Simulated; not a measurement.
**Deforming AlAs**

```yaml
crystal:
  lattice:
    - [0.00000, 2.83040, 2.83040]
    - [2.83040, 0.00000, 2.83040]
    - [2.83040, 2.83040, 0.00000]
  atoms:
    - { symbol: Al, position: [0.00000, 0.00000, 0.00000] }
    - { symbol: As, position: [0.75000, 0.75000, 0.75000] }
```

Atoms are numbered in the order listed.

The conventional cell has a = 5.661 Å, b = 5.661 Å, c = 5.661 Å, α = 90.00°, β = 90.00°, γ = 90.00°. Al (atom 1) is surrounded by 4 As at 2.45 Å. As (atom 2) is surrounded by 4 Al at 2.45 Å.

The cell is COD entry 1540257, as deposited and not checked against the literature; nothing was relaxed.

All numbers below come from DFT, PBE, all-electron PAW with datasets made for the crystal, scalar-relativistic.

The runs use a Γ-centred 10×10×10 k mesh, Fermi–Dirac smearing of 0.05 eV, cutoff 180 eV (chosen by the program for this cell), no spin polarisation.

The unchanged cell is at 2.56 GPa.

Semilocal functionals give too small gaps.

x, y and z are the Cartesian axes of the cell as listed; fractional coordinates follow a strain, and an engineering shear is twice the off-diagonal strain component.

Vzz stands for the principal value of largest size of the field-gradient tensor, whatever its axis.

Task: One change gave: energy change +7 meV/atom; stress change (xx, yy, zz, yz, xz, xy) 0.13, 0.13, 0.13, 1.65, 1.65, 1.65 GPa, compression positive; change of the force on As2 (-0.186, -0.186, -0.186) eV/Å; Vzz in 10²¹ V/m²: Al1 0 → -0.57 (η = 0.00), As2 0 → -2.02 (η = 0.00); gap on the k mesh 1.44 → 1.37 eV. Which change was it?
A. equal xy, yz and zx engineering shear strains of -2 %
B. xy engineering shear strain of -4 %
C. equal xy, yz and zx engineering shear strains of +1 %
D. atom 2 (As) moved by (0.1155, 0.1155, 0.1155) Å
E. equal xy, yz and zx engineering shear strains of +3 %
F. xy engineering shear strain of +4 %
G. equal xy, yz and zx engineering shear strains of +2 %
H. equal xy, yz and zx engineering shear strains of -1 %
I. equal xy, yz and zx engineering shear strains of -3 %

Result: A. For xy engineering shear strain of -4 %: energy change +9 meV/atom; stress change (xx, yy, zz, yz, xz, xy) 0.18, 0.18, 0.13, 0.00, 0.00, 3.15 GPa, compression positive; change of the force on Al1 (0.000, 0.000, 0.335) eV/Å; Vzz in 10²¹ V/m²: Al1 0 → -0.58 (η = 0.97), As2 0 → -2.03 (η = 0.93); gap on the k mesh 1.44 → 1.32 eV. For xy engineering shear strain of +4 %: energy change +9 meV/atom; stress change (xx, yy, zz, yz, xz, xy) 0.18, 0.18, 0.13, 0.00, 0.00, -3.15 GPa, compression positive; change of the force on Al1 (0.000, 0.000, -0.335) eV/Å; Vzz in 10²¹ V/m²: Al1 0 → -0.58 (η = 0.97), As2 0 → -2.03 (η = 0.93); gap on the k mesh 1.44 → 1.32 eV. For atom 2 (As) moved by (0.1155, 0.1155, 0.1155) Å: energy change +117 meV/atom; stress change (xx, yy, zz, yz, xz, xy) 1.41, 1.41, 1.41, 4.52, 4.52, 4.52 GPa, compression positive; change of the force on As2 (-1.495, -1.495, -1.495) eV/Å; Vzz in 10²¹ V/m²: Al1 0 → -2.55 (η = 0.00), As2 0 → -1.22 (η = 0.00); gap on the k mesh 1.44 → 1.04 eV. For equal xy, yz and zx engineering shear strains of -3 %: energy change +16 meV/atom; stress change (xx, yy, zz, yz, xz, xy) 0.28, 0.28, 0.28, 2.53, 2.53, 2.53 GPa, compression positive; change of the force on As2 (-0.294, -0.294, -0.294) eV/Å; Vzz in 10²¹ V/m²: Al1 0 → -0.86 (η = 0.00), As2 0 → -3.06 (η = 0.00); gap on the k mesh 1.44 → 1.32 eV. For equal xy, yz and zx engineering shear strains of -1 %: energy change +2 meV/atom; stress change (xx, yy, zz, yz, xz, xy) 0.03, 0.03, 0.03, 0.81, 0.81, 0.81 GPa, compression positive; change of the force on Al1 (0.088, 0.088, 0.088) eV/Å; Vzz in 10²¹ V/m²: Al1 0 → -0.29 (η = 0.00), As2 0 → -1.00 (η = 0.00); gap on the k mesh 1.44 → 1.41 eV. For equal xy, yz and zx engineering shear strains of +2 %: energy change +7 meV/atom; stress change (xx, yy, zz, yz, xz, xy) 0.12, 0.12, 0.12, -1.51, -1.51, -1.51 GPa, compression positive; change of the force on As2 (0.150, 0.150, 0.150) eV/Å; Vzz in 10²¹ V/m²: Al1 0 → 0.57 (η = 0.00), As2 0 → 1.96 (η = 0.00); gap on the k mesh 1.44 → 1.39 eV. For equal xy, yz and zx engineering shear strains of +1 %: energy change +2 meV/atom; stress change (xx, yy, zz, yz, xz, xy) 0.03, 0.03, 0.03, -0.77, -0.77, -0.77 GPa, compression positive; change of the force on As2 (0.079, 0.079, 0.079) eV/Å; Vzz in 10²¹ V/m²: Al1 0 → 0.28 (η = 0.00), As2 0 → 0.99 (η = 0.00); gap on the k mesh 1.44 → 1.42 eV. For equal xy, yz and zx engineering shear strains of +3 %: energy change +15 meV/atom; stress change (xx, yy, zz, yz, xz, xy) 0.26, 0.26, 0.26, -2.21, -2.21, -2.21 GPa, compression positive; change of the force on As2 (0.214, 0.214, 0.214) eV/Å; Vzz in 10²¹ V/m²: Al1 0 → 0.85 (η = 0.00), As2 0 → 2.91 (η = 0.00); gap on the k mesh 1.44 → 1.35 eV.

Task: What force constant does this one finite step give for As2 along its displacement (all its periodic images move with it)?

Result: k = −ΔF·u/|u|² = 12.95 eV/Å², so the force pulls the atom back.

Timing: 10 timed runs behind this (inputs of 2 atoms) took 7.2 to 13 s of wall time each (median 12 s), on one thread of various Arm Neoverse and Intel Xeon processors. Launch command of the longest: `dft run input.yaml --threads 1 --pin off --max-ram 3072MiB --backend cpu --events-out ev --progress --plain --runs-dir out`. The hosts were shared, so the times are rough. The program was a development build.
